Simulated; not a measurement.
**Rh as a strained film**

The calculation used DFT PBEsol, scalar-relativistic, plane waves, PAW. (420 eV cutoff, 20×20×14 k-mesh, Gaussian smearing of 0.10 eV, no spin polarisation)

Starting point, cell and atoms relaxed:

```
CELL_PARAMETERS angstrom
1.89000 1.89000 0.00000
-1.89000 1.89000 0.00000
0.00000 0.00000 3.78000
ATOMIC_POSITIONS crystal
Rh 0.00000 0.00000 0.00000
Rh 0.50000 0.50000 0.50000
```

The a-b plane is strained alike in both directions, as on a substrate, while c and the atoms relax within the symmetry that the strain leaves. Stress is positive in compression; energies are free energies at the smearing used, per atom. In a metal the modulus and the response of c depend on the k mesh and the smearing, and in simple metals such as Al they can be off by tens of per cent.

```tsv
strain (%)	c (Å)	σ in plane (GPa)	ΔE (meV/atom)
-3.0	3.8843	17.18	40.82
-2.0	3.8491	10.83	17.36
-1.0	3.8150	5.05	4.08
+0.0	3.7800	-0.07	0.00
+1.0	3.7478	-4.79	4.22
+2.0	3.7144	-8.93	15.88
+3.0	3.6810	-12.59	34.14
```

**Question.** Get the biaxial modulus twice, from the stresses and from the energies of the innermost pair.

**Answer.** From stress: M = −Δσ/Δε = (5.05 − (-4.79)) / 0.020 = 492 GPa. Two in-plane directions each store σε/2, so the energy density is Mε²: M = (mean ΔE)/(V ε²) = 4.15 meV / (13.503 Å³ × 0.010²) × 0.16022 GPa Å³/meV = 492 GPa. The two agree.

**Question.** How well does Mε², with M from the stresses, predict the outermost points?

**Answer.** 37.3 meV predicted against 40.8 computed at -3.0 %; 37.3 meV predicted against 34.1 computed at +3.0 %. Compression costs more than stretching, the usual sign of bonds that stiffen as they shorten.

**Question.** How does c respond, and up to what thickness can a film with 1 % or 2 % misfit stay coherent on a thick substrate?

**Answer.** c answers with ε_c = −0.89 ε. In an isotropic solid that ratio is 2ν/(1 − ν), so ν = r/(2 + r) = 0.31. A film of thickness h stores Mε²h per area, 49.2 mJ/m² per nm at 1 %. The Matthews–Blakeslee balance for pure edge misfit dislocations, h = b/(8πf(1 + ν)) × (ln(h/b) + 1), with b taken as the in-plane vector a = 2.67 Å, solved by iteration, gives 2.7 nm at f = 1 % and 0.9 nm at 2 %. This is an isotropic estimate in which the moduli cancel; the real Burgers vector, glide system, anisotropy and slow kinetics can shift it by a factor of a few, mostly upward.

Rhodium strongly resists biaxial strain, as expected of a metal whose cohesion comes largely from a well-filled bonding part of the d band. The stress curve flattens steadily from compression to tension, because short-range repulsion steepens as atoms approach while d overlap weakens as they separate. The energies show the same asymmetry at the two larger strains but not at 1 %, where stretching costs slightly more (4.22 against 4.08 meV/atom). The small residual tension at zero strain favours compression and probably accounts for part of this reversal.

The response of c offsets less than half of the change in area, so a stretched film gains volume. For a cubic crystal strained in this plane, that response measures the ratio of two elastic constants, so the derived 0.31 is a directional Poisson ratio rather than that of polycrystalline rhodium. The critical thickness at 2 % misfit amounts to only a few atomic layers, where surface stress and bonding to the substrate, both absent from this bulk cell, could matter as much as the stored strain energy.

Wall time of the runs with 2 atoms in the input, where recorded: PBEsol single point, 14 s; PBEsol cell relaxation (6 runs), 50 to 71 s each. They ran on one thread of AMD EPYC 7R43 (Zen 3). Launch command: `dft run input.yaml --threads 1 --pin off --max-ram 2560MiB --backend cpu --events-out ev --progress --plain --runs-dir out`. This isn't a like-for-like benchmark. The hosts were shared with other jobs. The program was a development build.
